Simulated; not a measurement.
NiO2:

```
Ni O
1.0
     2.79878    0.00000    0.00000
    -1.39939    2.42382    0.00000
     0.00000    0.00000    4.61827
Ni O
1 2
Direct
  0.00000 0.00000 0.50000
  0.33333 0.66667 0.29396
  0.66667 0.33333 0.70604
```

The cell comes from a database or a generator and needn't be the stable form of this composition.

Program: an electronic-structure code. Alike in all runs: task band structure; potentials or basis built-in PAW; spin collinear, ferromagnetic start; cell as given; k mesh 8 × 8 × 5; smearing fermi-dirac 0.05 eV.

Q: Order these runs on this cell by their pressure, lowest first.
A. level BLYP; cutoff (eV) 420
B. level revPBE; cutoff (eV) 420
C. level r2SCAN; cutoff (eV) 500

A: C (-5.4 GPa), B (6.7 GPa), A (8.7 GPa).

Caveats: the PAW data sets come from PBE, with cores solved anew for the run's functional, which leaves a small shift of forces and pressure; the starting moments weren't kept; the magnetic or orbital state may not be the lowest (some runs).

Wall time of the runs with 3 atoms in the input: BLYP band structure, 5.1 s; revPBE band structure, 6.3 s; r2SCAN band structure, 12 s. They ran on 2 threads of Arm Neoverse V1. The times give a sense of scale, and aren't a controlled comparison. The hosts were shared with other jobs. The program was a development build.
